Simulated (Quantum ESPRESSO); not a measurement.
# ErSi2 (P6/mmm) in Quantum ESPRESSO: reference runs, part 2 of 2

Quantum ESPRESSO 7.5. Earlier steps stand in the parts before.

### Step 6. Single point, PBEsol, collinear spin, ferromagnetic start, 18.47 Å³/atom

Input file pw.in:

```
&CONTROL
  calculation = 'scf'
  prefix = 'pwscf'
  outdir = './tmp'
  pseudo_dir = './pseudo'
  tprnfor = .true.
  tstress = .true.
  disk_io = 'nowf'
/
&SYSTEM
  ibrav = 0
  nat = 3
  ntyp = 2
  ecutwfc = 55
  ecutrho = 440
  nbnd = 25
  input_dft = 'pbesol'
  occupations = 'smearing'
  smearing = 'fd'
  degauss = 0.00367493
  nspin = 2
  starting_magnetization(1) = 0.1364
  starting_magnetization(2) = 0
/
&ELECTRONS
  conv_thr = 6d-10
  electron_maxstep = 120
  mixing_beta = 0.3
/
ATOMIC_SPECIES
Er   167.2590 Er.paw.z_22.atompaw.wentzcovitch.v1.2.upf
Si    28.0850 Si.pbe-n-rrkjus_psl.1.0.0.UPF
CELL_PARAMETERS angstrom
   4.0700706060    0.0000000000    0.0000000000
  -2.0350353030    3.5247845400    0.0000000000
   0.0000000000    0.0000000000    3.8615268000
ATOMIC_POSITIONS crystal
Er     0.0000000000    0.0000000000    0.0000000000
Si     0.3333333333    0.6666666667    0.5000000000
Si     0.6666666667    0.3333333333    0.5000000000
K_POINTS automatic
8 8 7 0 0 0
```

Potentials or basis: SSSP 1.3 efficiency PBE.

Command:

```bash
$ OMP_NUM_THREADS=1 mpirun -n 2 pw.x -nk 2 -in pw.in > pw.out
```

Wall time 2 min (2 MPI ranks of AMD EPYC 7R13 (Zen 3), shared host); peak memory 0.78 GiB.

Results (log left out):

```yaml
Free_energy: -12250.5739 eV
Pressure: -3.3 GPa
Band_gap_on_the_k_mesh: none (metal or under the smearing width)
Net_moment: 2.19 μB per cell
Absolute_moment: 2.63 μB per cell
Site_moments: Er +2.40; Si -0.03 μB
Valence_electrons_inside_the_program's_atomic_spheres: Er 20.02; Si 1.81
```

Caveat: the potentials were made for another functional, which shifts forces and pressure; the magnetic or orbital state may not be the lowest; spin-orbit coupling is left out, which moves the levels of the heavy elements; without U or exact exchange the f levels are misplaced, which can close gaps and shift moments and volumes.

### Step 7. Single point, PBEsol, collinear spin, ferromagnetic start, 18.84 Å³/atom

pw.in: that of step 6 with these lines changed.

```diff
@@ -33,5 +33,5 @@
 CELL_PARAMETERS angstrom
-   4.0700706060    0.0000000000    0.0000000000
-  -2.0350353030    3.5247845400    0.0000000000
-   0.0000000000    0.0000000000    3.8615268000
+   4.0970255015    0.0000000000    0.0000000000
+  -2.0485127508    3.5481281643    0.0000000000
+   0.0000000000    0.0000000000    3.8871005705
 ATOMIC_POSITIONS crystal
```

Command:

```bash
$ OMP_NUM_THREADS=1 mpirun -n 2 pw.x -nk 2 -in pw.in > pw.out
```

Run time: 1.8 min. Hardware: 2 MPI ranks of AMD EPYC 7R13 (Zen 3), shared host; peak memory 0.78 GiB.

Results (log left out):

```
Free energy                                           : -12250.5469 eV
Pressure                                              : -4.6 GPa
Band gap on the k mesh                                : none (metal or under the smearing width)
Net moment                                            : 2.21 μB per cell
Absolute moment                                       : 2.62 μB per cell
Site moments                                          : Er +2.41; Si -0.03 μB
Valence electrons inside the program's atomic spheres : Er 20.03; Si 1.83
```

Caveat: the potentials were made for another functional, which shifts forces and pressure; the magnetic or orbital state may not be the lowest; spin-orbit coupling is left out, which moves the levels of the heavy elements; without U or exact exchange the f levels are misplaced, which can close gaps and shift moments and volumes.

### Step 8. Single point, PBEsol, collinear spin, ferromagnetic start, 19.20 Å³/atom

pw.in: that of step 7 with these lines changed.

```diff
@@ -33,5 +33,5 @@
 CELL_PARAMETERS angstrom
-   4.0970255015    0.0000000000    0.0000000000
-  -2.0485127508    3.5481281643    0.0000000000
-   0.0000000000    0.0000000000    3.8871005705
+   4.1236303087    0.0000000000    0.0000000000
+  -2.0618151543    3.5711686031    0.0000000000
+   0.0000000000    0.0000000000    3.9123421905
 ATOMIC_POSITIONS crystal
```

Command:

```bash
$ OMP_NUM_THREADS=1 mpirun -n 2 pw.x -nk 2 -in pw.in > pw.out
```

Wall time 1.9 min (2 MPI ranks of AMD EPYC 7R13 (Zen 3), shared host); peak memory 0.8 GiB.

The run converged. Its results:

* Free energy: -12250.5110 eV
* Pressure: -5.9 GPa
* Band gap on the k mesh: none (metal or under the smearing width)
* Net moment: 2.23 μB per cell
* Absolute moment: 2.61 μB per cell
* Site moments: Er +2.41; Si -0.03 μB
* Valence electrons inside the program's atomic spheres: Er 20.04; Si 1.85

Caveat: the potentials were made for another functional, which shifts forces and pressure; the magnetic or orbital state may not be the lowest; spin-orbit coupling is left out, which moves the levels of the heavy elements; without U or exact exchange the f levels are misplaced, which can close gaps and shift moments and volumes.

### Step 9. Single point, PBEsol, collinear spin, ferromagnetic start, 19.57 Å³/atom

pw.in: that of step 8 with these lines changed.

```diff
@@ -33,5 +33,5 @@
 CELL_PARAMETERS angstrom
-   4.1236303087    0.0000000000    0.0000000000
-  -2.0618151543    3.5711686031    0.0000000000
-   0.0000000000    0.0000000000    3.9123421905
+   4.1498961780    0.0000000000    0.0000000000
+  -2.0749480890    3.5939155133    0.0000000000
+   0.0000000000    0.0000000000    3.9372622394
 ATOMIC_POSITIONS crystal
```

Potentials or basis: SSSP 1.3 efficiency PBE.

Command:

```bash
$ OMP_NUM_THREADS=1 mpirun -n 2 pw.x -nk 2 -in pw.in > pw.out
```

It took 1.8 min on 2 MPI ranks of AMD EPYC 7R13 (Zen 3), shared host; peak memory 0.8 GiB.

It converged, with:

```
Free energy                                           : -12250.4673 eV
Pressure                                              : -6.9 GPa
Band gap on the k mesh                                : none (metal or under the smearing width)
Net moment                                            : 2.25 μB per cell
Absolute moment                                       : 2.60 μB per cell
Site moments                                          : Er +2.41; Si -0.03 μB
Valence electrons inside the program's atomic spheres : Er 20.05; Si 1.87
```

Caveat: the potentials were made for another functional, which shifts forces and pressure; the magnetic or orbital state may not be the lowest; spin-orbit coupling is left out, which moves the levels of the heavy elements; without U or exact exchange the f levels are misplaced, which can close gaps and shift moments and volumes.

### Step 10. Equation of state, PBEsol, collinear spin, ferromagnetic start

No new run: the results of the series are fitted here.

What came out:

- Equilibrium volume: 16.81 Å³/atom (rough: see the caveat)
- Bulk modulus at fixed shape and positions: 118 GPa (rough)

Energy against volume, from the lowest point:
```tsv
volume (Å³/atom)	energy (meV/atom)
17.358	3.22
17.727	0.00
18.097	27.31
18.466	33.03
18.835	42.03
19.205	53.98
19.574	68.55
```

Caveat: the potentials were made for another functional, which shifts forces and pressure; the fit is doubtful: noisy points or a state that changes with volume; the magnetic or orbital state may not be the lowest; the minimum lies near or beyond the end of the volumes run; the cell was scaled at fixed shape and fractional positions, which overstates the stiffness of a crystal with free parameters, most of all of layers and chains; spin-orbit coupling is left out, which moves the levels of the heavy elements; without U or exact exchange the f levels are misplaced, which can close gaps and shift moments and volumes. The state reached can hang on the start; a lower one may exist.
